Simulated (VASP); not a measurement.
Crystal: MnBr2.

```
Br Mn
1.0
     3.82000    0.00000    0.00000
    -1.91000    3.30822    0.00000
     0.00000    0.00000    6.19000
Br Mn
2 1
Cartesian
  1.9100 1.1027 4.6425
  0.0000 2.2055 1.5475
  0.0000 0.0000 0.0000
```

* Program: VASP 6.6.1
* Task: single point
* Functional: PBEsol
* Potentials or basis: VASP PAW PBE potentials, release 64 (Br, Mn_pv)
* Cutoff: 520 eV
* k mesh: 8 × 8 × 5
* Occupations: fermi-dirac, width 0.05 eV
* Spin: collinear spin, ferromagnetic start
* Starting moments: [0.0, 0.0, 4.0] μB

On this cell: pressure -1.4 GPa; largest force 0.391 eV/Å; net moment 5.00 μB per cell; site moments Br +0.10; Mn +4.42 μB; band gap on the k mesh 1.35 eV, indirect (least direct gap 1.43 eV).

The same run follows on a disturbed copy (atoms moved at random, drawn with an rms of 0.05 Å):

```xyz
3
Lattice="3.8200 0.0000 0.0000 -1.9100 3.3082 0.0000 0.0000 0.0000 6.1900" Properties=species:S:1:pos:R:3 pbc="T T T"
Br    1.9022    1.1251    4.6647
Br    0.0271    2.2574    1.5067
Mn    0.0127   -0.0251   -0.0037
```

Question: What changes?

Answer: The energy moves by -4.4 meV/atom; pressure -0.6 GPa; largest force 0.216 eV/Å; net moment 5.00 μB per cell; site moments Br +0.11; Mn +4.41 μB; band gap on the k mesh 1.30 eV, indirect (least direct gap 1.38 eV).

Forces in eV/Å, atoms in the order of the input:
```
Br   0.033 -0.045  0.208
Br  -0.036 -0.092 -0.163
Mn   0.003  0.138 -0.045
```

Stress tensor (GPa, compression positive):
```
-0.69  0.01 -0.18
 0.01 -0.69 -0.12
-0.18 -0.12 -0.39
```

Caveats: the PAW data sets were made with another functional, which shifts forces and pressure a little; an odd mesh through Γ misses points on the zone boundary, where band edges often lie; the cell's inner coordinates are idealised or old, which leaves forces on the atoms; this functional lacks dispersion, which binds the layers, so the pressure and a relaxed spacing across them are unreliable (some runs).

Cost: of two timed runs behind this (PBEsol single point; inputs of 3 atoms), the shorter took 75 s of wall time and the longer 3.7 min, on one MPI rank of Intel Xeon 6975P-C (Granite Rapids). Launch command: `mpirun -np 1 vasp_std > vasp.out`. The hosts were shared with other jobs.
